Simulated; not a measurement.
What a change of settings does to a run on Ba

Structure: COD 9008528, as refined from experiment and not relaxed.

First run: DFT, PBEsol, PAW with the program's default frozen-core files, scalar-relativistic.

Command: `dft run input.yaml --threads 1 --pin off --max-ram 2048MiB --backend cpu --events-out ev --progress --plain --runs-dir out` The run took 3.4 s on 1 thread of Intel(R) Xeon(R) Platinum 8375C CPU @ 2.90GHz (Ice Lake), on a shared host, peak memory 0.42 GiB.

```yaml
crystal:
  lattice:
    - [-2.5, 2.5, 2.5]
    - [2.5, -2.5, 2.5]
    - [2.5, 2.5, -2.5]
  atoms:
    - { symbol: Ba, position: [0.0, 0.0, 0.0] }
kpoints:
  mp_grid: { grid: [10, 10, 10] }
  band_path:
    path:
      - [0.0, 0.0, 0.0]
      - [0.5, -0.5, 0.5]
      - [0.0, 0.0, 0.5]
      - [0.0, 0.0, 0.0]
      - [0.25, 0.25, 0.25]
      - [0.5, -0.5, 0.5]
      - [0.25, 0.25, 0.25]
      - [0.0, 0.0, 0.5]
    npoints: 5
scf:
  occupations: { method: fermi_dirac, width: 0.05 }
hamiltonian:
  xc: pbesol
  pseudopotentials: { kind: paw }
output:
  forces: true
  stress: true
  eigenvalues: true
  efg: { contact_densities: true }
  write_density: true
  write_potential: true
  elf: true
  volumetric_format: npy
```

Result: converged; pressure -0.60 GPa; no gap on the k mesh; 6 SCF iterations.

No spin–orbit coupling, which matters for the heavy atoms here.

The input is then changed:

```diff
@@ -5,7 +5,7 @@
     - [2.5, 2.5, -2.5]
   atoms:
-    - { symbol: Ba, position: [0.0, 0.0, 0.0] }
+    - { symbol: Ba, position: [0.0, 0.0, 0.0], spin: 2.0 }
 kpoints:
-  mp_grid: { grid: [10, 10, 10] }
+  mp_grid: { grid: [7, 7, 7] }
   band_path:
     path:
@@ -29,7 +29,5 @@
   eigenvalues: true
   efg: { contact_densities: true }
-  write_density: true
-  write_potential: true
-  elf: true
-  volumetric_format: npy
+magnetization:
+  spin_polarized: true
```

(1) Predict the outcome of the changed run.

## Answers

(1) It converged; pressure -0.54 GPa; moment 0.00 μB; 14 SCF iterations.
